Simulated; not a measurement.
# TiRu: stiffness from strained cells, part 2 of 2

How stiff is the crystal, and how unevenly? Runs: reference run (LAPW); ions clamped (LAPW). Companion runs by PAW are cited.

DFT PBEsol. Earlier steps stand in the parts before.

## (3) Ions clamped, LAPW

input.yaml

```yaml
crystal:
  lattice:
    - [3.04589944142, 0.0, 0.0]
    - [0.0, 3.04589944142, 0.0]
    - [0.0, 0.0, 3.04589944142]
  atoms:
    - { symbol: Ti, position: [0.5, 0.5, 0.5] }
    - { symbol: Ru, position: [0.0, 0.0, 0.0] }
kpoints:
  mp_grid: { grid: [16, 16, 16] }
scf:
  occupations: { method: fermi_dirac, width: 0.05 }
hamiltonian:
  xc: pbesol
  pseudopotentials: { kind: all_electron, lapw: { basis_error: 0.001 } }
elastic:
  mode: clamped_ion
  stencil: two_point
  amplitude: 0.003
```

Run with:

```console
$ dft run input.yaml --threads 1 --pin off --max-ram 2560MiB --backend cpu --events-out ev --progress --plain --runs-dir out
```

The log of the run:

```text
LAPW: plane waves up to 8.736 Å⁻¹, error target 1.0e-3 eV per atom; small_component_spin mean_spin; Ti in spheres of 1.255 Å, 12 of its electrons in bands, Dirac shells []; Ru in spheres of 1.304 Å, 32 of its electrons in bands, Dirac shells [] (how accurate: hamiltonian.pseudopotentials.lapw.basis_error, Limitations)
Engine: dft
Pseudopotentials: kind: all_electron
Pseudopotential: Ti, LAPW, valence charge 12, lapw/all_electron/scalar/gaussian/Ti, Koelling and Harmon's equation, gaussian nucleus
Pseudopotential: Ru, LAPW, valence charge 32, lapw/all_electron/scalar/gaussian/Ru, Koelling and Harmon's equation, gaussian nucleus
Functional definition: PBEsol
  exchange = pbesol_x
  correlation = pbesol_c
Crystal: 2 atoms, lattice volume = 28.258 Å³
Basis set: ecut = 290.770439671067 eV, 305 PW (Γ), exchange–correlation at level 2
Bands: 27, of which v1, the nominal top of the filled ones, is band 22 counted from 1 (21 counted from 0)
Symmetry: 48 space group operations
Space group: Pm-3m (ITA 221), of the structure as read, at distance tolerance 3.0e-5 Å
k-points: 165 of 4096
Non-local potential: Ti, projectors of the file, none
Non-local potential: Ru, projectors of the file, none
Initial density: superposition of atomic densities (chi_scale 0.1, normalization cell, long waves kept (reshape's long-wave potential 0.00 eV rms))
Initial wavefunctions: plane waves of lowest kinetic energy (no species holds an atomic orbital)
Functional: x = pbesol(κ = 0.804, μ = 0.12345679012345678), c = pbesol(β = 0.046)
iter 1 solved again at ethr=4.16e-3 eV; its pass at ethr=1.00e-1 eV (dr2=1.83e0 eV) is discarded
SCF iter   1: F=—  HF=-146443.421381 eV  |F-HF|=—  |Δ(HF+E_count)|=         —  Δρ=7.45e-2  dr2=1.83e0  ethr=4.16e-3  ⟨swp⟩=2.0  Hψ=28089  notcnv=0
preconditioner: auto → Kerker (q_TF=auto, 2.937 Å⁻¹)  [metal: Δε(μ)=0.031 eV  Ē_g=5.220 eV  σ=0.050 eV  W_gap=0.15  n_scr=18 (ndim 8)  ℏωp=24.2 eV  f_vac=0.000  D(μ)=0.45/eV (n_scr^D=0)]
SCF iter   2: F=—  HF=-146443.892844 eV  |F-HF|=—  |Δ(HF+E_count)|=   4.71e-1  Δρ=1.00e-1  dr2=5.00e0  ethr=4.16e-3  ⟨swp⟩=2.2  Hψ=13060  notcnv=0  recentre
SCF iter   3: F=—  HF=-146442.264956 eV  |F-HF|=—  |Δ(HF+E_count)|=    1.63e0  Δρ=3.13e-2  dr2=2.65e-1  ethr=4.16e-3  ⟨swp⟩=2.0  Hψ=12872  notcnv=0
iter 4 solved again at ethr=4.89e-5 eV; its pass at ethr=6.02e-4 eV (dr2=2.15e-2 eV) is discarded
SCF iter   4: F=—  HF=-146442.105917 eV  |F-HF|=—  |Δ(HF+E_count)|=   1.59e-1  Δρ=9.24e-3  dr2=2.15e-2  ethr=4.89e-5  ⟨swp⟩=2.0  Hψ=23289  notcnv=0  defer=1
SCF iter   5: F=—  HF=-146442.104959 eV  |F-HF|=—  |Δ(HF+E_count)|=         —  Δρ=4.75e-3  dr2=7.91e-3  ethr=4.89e-5  ⟨swp⟩=2.0  Hψ=13390  notcnv=0
the basis was enlarged: its passes take 330.5 KiB over the memory plan, 1 of 1 planned eigensolver slots
SCF iter   6: F=—  HF=-146442.104296 eV  |F-HF|=—  |Δ(HF+E_count)|=   6.62e-4  Δρ=1.71e-3  dr2=1.18e-3  ethr=1.80e-5  ⟨swp⟩=2.0  Hψ=13356  notcnv=0
SCF iter   7: F=—  HF=-146442.104150 eV  |F-HF|=—  |Δ(HF+E_count)|=   1.47e-4  Δρ=5.00e-4  dr2=9.77e-5  ethr=2.67e-6  ⟨swp⟩=2.0  Hψ=13388  notcnv=0
SCF iter   8: F=—  HF=-146442.104128 eV  |F-HF|=—  |Δ(HF+E_count)|=   2.13e-5  Δρ=4.28e-4  dr2=9.00e-5  ethr=2.22e-7  ⟨swp⟩=2.0  Hψ=13386  notcnv=0
SCF iter   9: F=—  HF=-146442.104109 eV  |F-HF|=—  |Δ(HF+E_count)|=   1.91e-5  Δρ=1.61e-4  dr2=1.26e-5  ethr=2.05e-7  ⟨swp⟩=2.0  Hψ=13386  notcnv=0
SCF iter  10: F=—  HF=-146442.104107 eV  |F-HF|=—  |Δ(HF+E_count)|=   2.46e-6  Δρ=4.49e-5  dr2=9.17e-7  ethr=2.87e-8  ⟨swp⟩=2.0  Hψ=13386  notcnv=0
SCF iter  11: F=—  HF=-146442.104107 eV  |F-HF|=—  |Δ(HF+E_count)|=   1.97e-7  Δρ=6.33e-6  dr2=1.32e-8  ethr=2.08e-9  ⟨swp⟩=2.0  Hψ=13386  notcnv=0
SCF iter  12: F=—  HF=-146442.104107 eV  |F-HF|=—  |Δ(HF+E_count)|=   3.03e-9  Δρ=2.03e-6  dr2=1.73e-9  ethr=3.00e-11  ⟨swp⟩=2.0  Hψ=13386  notcnv=0
SCF iter  13: F=—  HF=-146442.104107 eV  |F-HF|=—  |Δ(HF+E_count)|=  3.20e-10  Δρ=5.51e-7  dr2=1.23e-10  ethr=7.69e-12 (applied; sched 3.94e-12)  ⟨swp⟩=2.0  Hψ=13386  notcnv=0
SCF iter  14: F=—  HF=-146442.104107 eV  |F-HF|=—  |Δ(HF+E_count)|=  5.82e-11  Δρ=1.33e-7  dr2=8.58e-12  ethr=7.69e-12 (applied; sched 1.00e-12)  ⟨swp⟩=2.0  Hψ=13386  notcnv=0
SCF iter  15: F=—  HF=-146442.104107 eV  |F-HF|=—  |Δ(HF+E_count)|=  2.33e-10  Δρ=6.44e-8  dr2=2.20e-12  ethr=7.69e-12 (applied; sched 1.00e-12)  ⟨swp⟩=2.0  Hψ=13386  notcnv=0
SCF iter  16: F=-146442.104107 eV  HF=-146442.104107 eV  |F-HF|=2.91e-11  |Δ(HF+E_count)|=  2.62e-10  Δρ=1.57e-8  dr2=1.57e-14  ethr=7.69e-12 (applied; sched 1.00e-12)  ⟨swp⟩=2.0  Hψ=13386  notcnv=0
SCF 1 converged in 16 iterations: F = -146442.104107 eV  dr2 = 1.57e-14
Crystal: 2 atoms, lattice volume = 28.174 Å³
Basis set: ecut = 291.3534382902382 eV, 305 PW (Γ), exchange–correlation at level 2
Symmetry: 16 space group operations
k-points: 405 of 4096
Initial density: handed on by an earlier stage of this run
Initial wavefunctions: plane waves of lowest kinetic energy (no species holds an atomic orbital; no wavefunctions were taken with the density)
iter 1 solved again at ethr=9.62e-8 eV; its pass at ethr=1.00e-1 eV (dr2=4.23e-5 eV) is discarded
SCF iter   1: F=—  HF=-146442.103784 eV  |F-HF|=—  |Δ(HF+E_count)|=         —  Δρ=2.97e-4  dr2=4.20e-5  ethr=9.62e-8  ⟨swp⟩=5.0  Hψ=91307  notcnv=0
preconditioner: auto → Kerker (q_TF=auto, 2.939 Å⁻¹)  [metal: Δε(μ)=0.012 eV  Ē_g=4.998 eV  σ=0.050 eV  W_gap=0.06  n_scr=18 (ndim 8)  ℏωp=24.2 eV  f_vac=0.000  D(μ)=0.61/eV (n_scr^D=0)]
SCF iter   2: F=—  HF=-146442.103795 eV  |F-HF|=—  |Δ(HF+E_count)|=   1.09e-5  Δρ=3.90e-4  dr2=7.29e-5  ethr=9.54e-8  ⟨swp⟩=2.0  Hψ=32868  notcnv=0
SCF iter   3: F=—  HF=-146442.103774 eV  |F-HF|=—  |Δ(HF+E_count)|=   2.08e-5  Δρ=1.52e-4  dr2=1.11e-5  ethr=9.54e-8  ⟨swp⟩=2.0  Hψ=32864  notcnv=0
SCF iter   4: F=—  HF=-146442.103772 eV  |F-HF|=—  |Δ(HF+E_count)|=   2.01e-6  Δρ=6.40e-5  dr2=1.84e-6  ethr=2.51e-8  ⟨swp⟩=2.0  Hψ=32863  notcnv=0
iter 5 solved again at ethr=2.65e-10 eV; its pass at ethr=4.18e-9 eV (dr2=1.17e-7 eV) is discarded
SCF iter   5: F=—  HF=-146442.103771 eV  |F-HF|=—  |Δ(HF+E_count)|=   4.65e-7  Δρ=1.71e-5  dr2=1.17e-7  ethr=2.65e-10  ⟨swp⟩=2.0  Hψ=55198  notcnv=0
SCF iter   6: F=—  HF=-146442.103771 eV  |F-HF|=—  |Δ(HF+E_count)|=   4.45e-8  Δρ=3.96e-6  dr2=3.70e-9  ethr=2.65e-10  ⟨swp⟩=2.8  Hψ=33416  notcnv=0
SCF iter   7: F=—  HF=-146442.103771 eV  |F-HF|=—  |Δ(HF+E_count)|=  6.98e-10  Δρ=2.46e-6  dr2=3.23e-9  ethr=8.41e-12  ⟨swp⟩=2.1  Hψ=32923  notcnv=0
SCF iter   8: F=—  HF=-146442.103771 eV  |F-HF|=—  |Δ(HF+E_count)|=  5.24e-10  Δρ=6.91e-7  dr2=2.50e-10  ethr=7.69e-12 (applied; sched 7.34e-12)  ⟨swp⟩=2.0  Hψ=32864  notcnv=0
SCF iter   9: F=—  HF=-146442.103771 eV  |F-HF|=—  |Δ(HF+E_count)|=  2.62e-10  Δρ=8.65e-8  dr2=3.33e-12  ethr=7.69e-12 (applied; sched 1.00e-12)  ⟨swp⟩=2.0  Hψ=32864  notcnv=0
SCF iter  10: F=—  HF=-146442.103771 eV  |F-HF|=—  |Δ(HF+E_count)|=  1.75e-10  Δρ=4.70e-8  dr2=1.20e-12  ethr=7.69e-12 (applied; sched 1.00e-12)  ⟨swp⟩=2.0  Hψ=32864  notcnv=0
SCF iter  11: F=-146442.103771 eV  HF=-146442.103771 eV  |F-HF|=1.16e-10  |Δ(HF+E_count)|=    0.00e0  Δρ=8.79e-9  dr2=2.10e-14  ethr=7.69e-12 (applied; sched 1.00e-12)  ⟨swp⟩=2.0  Hψ=32864  notcnv=0
SCF 2 converged in 11 iterations: F = -146442.103771 eV  dr2 = 2.10e-14
Crystal: 2 atoms, lattice volume = 28.343 Å³
Basis set: ecut = 290.1903487776158 eV, 305 PW (Γ), exchange–correlation at level 2
iter 1 solved again at ethr=1.19e-7 eV; its pass at ethr=1.00e-1 eV (dr2=5.24e-5 eV) is discarded
SCF iter   1: F=—  HF=-146442.103759 eV  |F-HF|=—  |Δ(HF+E_count)|=         —  Δρ=2.96e-4  dr2=4.25e-5  ethr=1.19e-7  ⟨swp⟩=4.9  Hψ=90739  notcnv=0
preconditioner: auto → Kerker (q_TF=auto, 2.936 Å⁻¹)  [metal: Δε(μ)=0.012 eV  Ē_g=4.968 eV  σ=0.050 eV  W_gap=0.06  n_scr=18 (ndim 8)  ℏωp=24.2 eV  f_vac=0.000  D(μ)=0.61/eV (n_scr^D=0)]
SCF iter   2: F=—  HF=-146442.103770 eV  |F-HF|=—  |Δ(HF+E_count)|=   1.18e-5  Δρ=3.95e-4  dr2=7.57e-5  ethr=9.66e-8  ⟨swp⟩=2.0  Hψ=32868  notcnv=0
SCF iter   3: F=—  HF=-146442.103749 eV  |F-HF|=—  |Δ(HF+E_count)|=   2.15e-5  Δρ=1.52e-4  dr2=1.12e-5  ethr=9.66e-8  ⟨swp⟩=2.0  Hψ=32862  notcnv=0
SCF iter   4: F=—  HF=-146442.103747 eV  |F-HF|=—  |Δ(HF+E_count)|=   2.01e-6  Δρ=6.33e-5  dr2=1.84e-6  ethr=2.54e-8  ⟨swp⟩=2.0  Hψ=32864  notcnv=0
iter 5 solved again at ethr=2.69e-10 eV; its pass at ethr=4.18e-9 eV (dr2=1.18e-7 eV) is discarded
SCF iter   5: F=—  HF=-146442.103746 eV  |F-HF|=—  |Δ(HF+E_count)|=   4.50e-7  Δρ=1.72e-5  dr2=1.19e-7  ethr=2.69e-10  ⟨swp⟩=2.0  Hψ=55196  notcnv=0
SCF iter   6: F=—  HF=-146442.103746 eV  |F-HF|=—  |Δ(HF+E_count)|=   4.90e-8  Δρ=4.08e-6  dr2=4.13e-9  ethr=2.69e-10  ⟨swp⟩=2.8  Hψ=33405  notcnv=0
SCF iter   7: F=—  HF=-146442.103746 eV  |F-HF|=—  |Δ(HF+E_count)|=   1.63e-9  Δρ=2.51e-6  dr2=3.38e-9  ethr=9.38e-12  ⟨swp⟩=2.1  Hψ=32892  notcnv=0
SCF iter   8: F=—  HF=-146442.103746 eV  |F-HF|=—  |Δ(HF+E_count)|=  7.28e-10  Δρ=7.15e-7  dr2=2.70e-10  ethr=7.69e-12 (applied; sched 7.69e-12)  ⟨swp⟩=2.0  Hψ=32866  notcnv=0
SCF iter   9: F=—  HF=-146442.103746 eV  |F-HF|=—  |Δ(HF+E_count)|=  1.75e-10  Δρ=1.02e-7  dr2=5.12e-12  ethr=7.69e-12 (applied; sched 1.00e-12)  ⟨swp⟩=2.0  Hψ=32863  notcnv=0
SCF iter  10: F=—  HF=-146442.103746 eV  |F-HF|=—  |Δ(HF+E_count)|=  1.16e-10  Δρ=4.10e-8  dr2=8.95e-13  ethr=7.69e-12 (applied; sched 1.00e-12)  ⟨swp⟩=2.0  Hψ=32863  notcnv=0
SCF iter  11: F=-146442.103746 eV  HF=-146442.103746 eV  |F-HF|=1.75e-10  |Δ(HF+E_count)|=  1.16e-10  Δρ=1.20e-8  dr2=5.46e-14  ethr=7.69e-12 (applied; sched 1.00e-12)  ⟨swp⟩=2.0  Hψ=32863  notcnv=0
SCF 3 converged in 11 iterations: F = -146442.103746 eV  dr2 = 5.46e-14
Basis set: ecut = 290.7708758275443 eV, 305 PW (Γ), exchange–correlation at level 2
Symmetry: 8 space group operations
k-points: 657 of 4096
iter 1 solved again at ethr=5.29e-8 eV; its pass at ethr=1.00e-1 eV (dr2=2.33e-5 eV) is discarded
SCF iter   1: F=—  HF=-146442.104044 eV  |F-HF|=—  |Δ(HF+E_count)|=         —  Δρ=2.58e-4  dr2=1.81e-5  ethr=5.29e-8  ⟨swp⟩=5.1  Hψ=149524  notcnv=0
preconditioner: auto → Kerker (q_TF=auto, 2.937 Å⁻¹)  [metal: Δε(μ)=0.018 eV  Ē_g=4.983 eV  σ=0.050 eV  W_gap=0.09  n_scr=18 (ndim 8)  ℏωp=24.2 eV  f_vac=0.000  D(μ)=0.61/eV (n_scr^D=0)]
SCF iter   2: F=—  HF=-146442.104038 eV  |F-HF|=—  |Δ(HF+E_count)|=   5.67e-6  Δρ=1.66e-4  dr2=7.76e-6  ethr=4.12e-8  ⟨swp⟩=2.0  Hψ=53307  notcnv=0
iter 3 solved again at ethr=1.25e-9 eV; its pass at ethr=1.76e-8 eV (dr2=5.51e-7 eV) is discarded
SCF iter   3: F=—  HF=-146442.104035 eV  |F-HF|=—  |Δ(HF+E_count)|=   3.16e-6  Δρ=4.28e-5  dr2=5.52e-7  ethr=1.25e-9  ⟨swp⟩=2.0  Hψ=89533  notcnv=0
SCF iter   4: F=—  HF=-146442.104036 eV  |F-HF|=—  |Δ(HF+E_count)|=   4.14e-7  Δρ=6.36e-5  dr2=2.01e-6  ethr=1.25e-9  ⟨swp⟩=2.0  Hψ=53316  notcnv=0  recentre
SCF iter   5: F=—  HF=-146442.104035 eV  |F-HF|=—  |Δ(HF+E_count)|=   5.40e-7  Δρ=5.35e-6  dr2=6.62e-9  ethr=1.25e-9  ⟨swp⟩=2.0  Hψ=53307  notcnv=0
SCF iter   6: F=—  HF=-146442.104035 eV  |F-HF|=—  |Δ(HF+E_count)|=  4.66e-10  Δρ=1.47e-6  dr2=2.71e-10  ethr=1.51e-11  ⟨swp⟩=2.0  Hψ=53311  notcnv=0
SCF iter   7: F=—  HF=-146442.104035 eV  |F-HF|=—  |Δ(HF+E_count)|=  6.98e-10  Δρ=7.51e-7  dr2=6.05e-11  ethr=7.69e-12 (applied; sched 1.00e-12)  ⟨swp⟩=2.0  Hψ=53307  notcnv=0
SCF iter   8: F=—  HF=-146442.104035 eV  |F-HF|=—  |Δ(HF+E_count)|=  2.62e-10  Δρ=2.97e-7  dr2=1.09e-11  ethr=7.69e-12 (applied; sched 1.00e-12)  ⟨swp⟩=2.0  Hψ=53307  notcnv=0
SCF iter   9: F=—  HF=-146442.104035 eV  |F-HF|=—  |Δ(HF+E_count)|=  3.78e-10  Δρ=3.04e-8  dr2=1.65e-13  ethr=7.69e-12 (applied; sched 1.00e-12)  ⟨swp⟩=2.0  Hψ=53307  notcnv=0
SCF iter  10: F=-146442.104035 eV  HF=-146442.104035 eV  |F-HF|=2.91e-11  |Δ(HF+E_count)|=  1.46e-10  Δρ=8.78e-9  dr2=1.28e-14  ethr=7.69e-12 (applied; sched 1.00e-12)  ⟨swp⟩=2.0  Hψ=53307  notcnv=0
SCF 4 converged in 10 iterations: F = -146442.104035 eV  dr2 = 1.28e-14
iter 1 solved again at ethr=4.86e-8 eV; its pass at ethr=1.00e-1 eV (dr2=2.14e-5 eV) is discarded
SCF iter   1: F=—  HF=-146442.104044 eV  |F-HF|=—  |Δ(HF+E_count)|=         —  Δρ=2.58e-4  dr2=1.81e-5  ethr=4.86e-8  ⟨swp⟩=5.1  Hψ=149770  notcnv=0
SCF iter   2: F=—  HF=-146442.104038 eV  |F-HF|=—  |Δ(HF+E_count)|=   5.67e-6  Δρ=1.66e-4  dr2=7.75e-6  ethr=4.12e-8  ⟨swp⟩=2.0  Hψ=53307  notcnv=0
iter 3 solved again at ethr=1.25e-9 eV; its pass at ethr=1.76e-8 eV (dr2=5.51e-7 eV) is discarded
SCF iter   3: F=—  HF=-146442.104035 eV  |F-HF|=—  |Δ(HF+E_count)|=   3.16e-6  Δρ=4.28e-5  dr2=5.51e-7  ethr=1.25e-9  ⟨swp⟩=2.0  Hψ=89533  notcnv=0
SCF iter   4: F=—  HF=-146442.104036 eV  |F-HF|=—  |Δ(HF+E_count)|=   4.11e-7  Δρ=6.34e-5  dr2=2.00e-6  ethr=1.25e-9  ⟨swp⟩=2.0  Hψ=53317  notcnv=0  recentre
SCF iter   5: F=—  HF=-146442.104035 eV  |F-HF|=—  |Δ(HF+E_count)|=   5.37e-7  Δρ=5.35e-6  dr2=6.64e-9  ethr=1.25e-9  ⟨swp⟩=2.0  Hψ=53307  notcnv=0
SCF iter   6: F=—  HF=-146442.104035 eV  |F-HF|=—  |Δ(HF+E_count)|=  7.86e-10  Δρ=1.48e-6  dr2=2.75e-10  ethr=1.51e-11  ⟨swp⟩=2.0  Hψ=53309  notcnv=0
SCF iter   7: F=—  HF=-146442.104035 eV  |F-HF|=—  |Δ(HF+E_count)|=  6.69e-10  Δρ=7.53e-7  dr2=6.08e-11  ethr=7.69e-12 (applied; sched 1.00e-12)  ⟨swp⟩=2.0  Hψ=53307  notcnv=0
SCF iter   8: F=—  HF=-146442.104035 eV  |F-HF|=—  |Δ(HF+E_count)|=  1.16e-10  Δρ=2.95e-7  dr2=1.07e-11  ethr=7.69e-12 (applied; sched 1.00e-12)  ⟨swp⟩=2.0  Hψ=53307  notcnv=0
SCF iter   9: F=—  HF=-146442.104035 eV  |F-HF|=—  |Δ(HF+E_count)|=  8.73e-11  Δρ=3.04e-8  dr2=1.64e-13  ethr=7.69e-12 (applied; sched 1.00e-12)  ⟨swp⟩=2.0  Hψ=53307  notcnv=0
SCF iter  10: F=-146442.104035 eV  HF=-146442.104035 eV  |F-HF|=2.91e-11  |Δ(HF+E_count)|=  1.75e-10  Δρ=8.80e-9  dr2=1.25e-14  ethr=7.69e-12 (applied; sched 1.00e-12)  ⟨swp⟩=2.0  Hψ=53307  notcnv=0
SCF 5 converged in 10 iterations: F = -146442.104035 eV  dr2 = 1.25e-14
SCF converged after 16 iterations
Free energy (F): -146442.104107 eV
Harris-Foulkes:  -146442.104107 eV  (|F-HF|=2.91e-11)
Internal energy: -146442.099246 eV  (E = F + TS)
E sigma→0 (E₀):  -146442.101676 eV
Entropy (-TS):   -0.004860 eV (-2.430 meV/atom)
Fermi energy:    20.975876 eV
--- Per-component energies (eV) ---
  E_band       = -5180.252283
  E_kinetic    = 151566.820017
  E_xc         = -4701.410990
  E_electrostatic = -293307.508273  (all electrons and nuclei)
  E_smearing   = -0.004860  (= −TS)
  E_closure    = 0.000000  (closes the sum)
  E_atoms      = -146423.201134  (free atoms, spherical and without spin; not in F)
  Σ components = -146442.104107   (vs F -146442.104107, Δ=0.00e0)
  Basis errors (estimates in eV, not in F): energy 2.2e-4 per atom: plane waves 1.8e-4 (9.7e-5 summed), levels above the bands 1.9e-33, relativity 2.0e-8, radial functions 3.7e-5, core shells 1.5e-6; eigenvalues (radial functions only) 1.1e-6; not estimated: angular momenta, meshes, grids; target (lapw.basis_error) 1.0e-3; muffin-tin radii Ti 1.255 Å, Ru 1.304 Å
--- Forces (eV/Å), atoms counted from 1 ---
  atom   1  Ti    -0.00000000     0.00000000     0.00000000
  atom   2  Ru    -0.00000000     0.00000000    -0.00000000
  max |Σ_I F_I| component: 8.81e-30 eV/Å
--- Stress (GPa, compression-positive) ---
       -0.027953       0.000000       0.000000
        0.000000      -0.027953       0.000000
        0.000000       0.000000      -0.027953
  P = ⅓ Tr σ = -0.0280 GPa (-0.280 kbar)
--- Band table (eV; the first three rows and the last of 165) ---
  k-point 0: bands = ["-422.1767", "-422.1767", "-422.1767", "-248.5541", "-248.5541", "-248.5022", "-248.5022", "-248.5022", "-51.6458", "-35.8678", "-21.6185", "-21.6185", "-21.6185", "-12.1036", "-12.1036", "-12.1036", "13.6522", "15.8601", "15.8601", "19.4445", "19.4445", "19.4445", "22.5271", "22.5271", "24.3308", "24.3308", "24.3308"]
  k-point 1: bands = ["-422.1767", "-422.1767", "-422.1767", "-248.5541", "-248.5541", "-248.5022", "-248.5022", "-248.5022", "-51.6453", "-35.8671", "-21.6241", "-21.6177", "-21.6177", "-12.1143", "-12.1037", "-12.1037", "13.7356", "15.8999", "15.9229", "19.4308", "19.4308", "19.4718", "22.4491", "22.5550", "24.1752", "24.1752", "24.2865"]
  k-point 2: bands = ["-422.1767", "-422.1767", "-422.1767", "-248.5541", "-248.5541", "-248.5022", "-248.5022", "-248.5022", "-51.6439", "-35.8652", "-21.6401", "-21.6152", "-21.6152", "-12.1447", "-12.1042", "-12.1042", "13.9803", "16.0176", "16.1045", "19.3937", "19.3937", "19.5524", "22.2235", "22.6348", "23.7783", "23.7783", "24.1579"]
  k-point 164: bands = ["-422.1767", "-422.1767", "-422.1767", "-248.5541", "-248.5541", "-248.5022", "-248.5022", "-248.5022", "-51.6087", "-35.7965", "-21.7436", "-21.7436", "-21.7436", "-12.3295", "-12.3295", "-12.3295", "17.4482", "17.4482", "17.4482", "19.4927", "19.4927", "19.4927", "21.5652", "21.5652", "23.9736", "23.9736", "30.8409"]
--- Elastic constants: 2 strain directions × 2 members + reference (group order 48) ---
  dense FFT box of the reference and of every strained cell: 18×18×18
  strains applied: 11, 23; error gains: componentwise 1.00 (the most a stress slope's error grows in a printed constant), spectral 1.73 (1 for all six strains in a standard setting)
  C = ∂σ_k/∂η_j (tension-positive GPa; Voigt order 11 22 33 23 13 12):
       438.279    130.807    130.807     -0.000     -0.000     -0.000
       130.807    438.279    130.807     -0.000     -0.000     -0.000
       130.807    130.807    438.279     -0.000     -0.000     -0.000
        -0.000      0.000      0.000     90.283      0.000      0.000
         0.000      0.000     -0.000      0.000     90.283      0.000
         0.000     -0.000     -0.000      0.000      0.000     90.283
  reference stress σ⁰ (GPa):      0.028      0.028      0.028      0.000      0.000     -0.000
  no Pulay correction (none for the plane-wave cutoff is built on LAPW): the batch's stresses and constants are at fixed plane waves
  C* (energy form; C + prestress term) asymmetry max|C*_kj − C*_jk| = 2.842e-14 GPa — a small one proves nothing (zero by symmetry where the batch's group is 432, −43m or m−3m); a large one is finite-difference/SCF noise where every solve meets its electron count
  moduli (Voigt/Reuss/Hill, GPa): K = 233.30/233.30/233.30   G = 115.66/108.14/111.90   E = 289.43   ν = 0.293
  mechanically stable: yes (min eigenvalue of sym C = 90.28 GPa)
  where every solve meets its electron count the energy-path curvature estimates C_jj along a normal strain and C_jj − ¼(σ⁰_aa + σ⁰_bb) along a shear (ab), closely only under elastic.basis: deformed
  strain η (Voigt 11):  stress-route row diagonal C_11 = 438.28 GPa, energy-path curvature d²(F+E_count)/dδ²/Ω₀ = 438.24 GPa
         δ    σ_11 (GPa)             F (eV)   n_scf  n_hpsi   n_pw
    -3.000e-3      -1.3000     -146442.1037712      11  448717    328
     3.000e-3       1.3297     -146442.1037464      11  448097    328
  strain η (Voigt 23):  stress-route row diagonal C_44 = 90.28 GPa, energy-path curvature d²(F+E_count)/dδ²/Ω₀ = 90.26 GPa
         δ    σ_23 (GPa)             F (eV)   n_scf  n_hpsi   n_pw
    -3.000e-3      -0.2708     -146442.1040350      10  674848    328
     3.000e-3       0.2708     -146442.1040350      10  675071    328
```

Wall time 10 min (1 thread of Arm Neoverse V1, shared host); peak memory 1.9 GiB.

C in GPa (Voigt order xx, yy, zz, yz, xz, xy):

```
438.3 130.8 130.8   0.0   0.0   0.0
130.8 438.3 130.8   0.0   0.0   0.0
130.8 130.8 438.3   0.0   0.0   0.0
  0.0   0.0   0.0  90.3   0.0   0.0
  0.0   0.0   0.0   0.0  90.3   0.0
  0.0   0.0   0.0   0.0   0.0  90.3
```

## (4) Side by side

PAW rows come from companion runs at the same settings.

```
               run    C11    C12   C44      K      G      E  Poisson ratio
ions relaxed, LAPW  438.3  130.8  90.3  233.3  111.9  289.4          0.293
ions clamped, LAPW  438.3  130.8  90.3  233.3  111.9  289.4          0.293
 ions relaxed, PAW  438.1  130.9  90.3  233.3  111.9  289.4          0.293
 ions clamped, PAW  438.1  130.9  90.3  233.3  111.9  289.4          0.293
```

Constants and moduli in GPa; K, G and E are Hill averages.

## (5) Results

The summary covers parts 1 to 2.

| quantity | value |
| --- | --- |
| C11 (LAPW) | 438 GPa |
| C12 (LAPW) | 131 GPa |
| C44 (LAPW) | 90 GPa |
| bulk, shear and Young's modulus | 233, 112, 289 GPa |
| Debye temperature from sound speeds | 488 K |
| universal anisotropy index | 0.35 |

All eigenvalues are positive, so the crystal is mechanically stable; by LAPW K = 233 and G = 112 GPa, K/G = 2.08, on the ductile side of Pugh's rough line at 1.75, which was drawn for metals. Young's modulus runs from 240 to 378 GPa with direction. PAW's constants lie within 0.2 GPa of LAPW's. Clamping the ions changes no constant by more than 1 GPa. Cautions: responses of metals move with mesh and smearing.
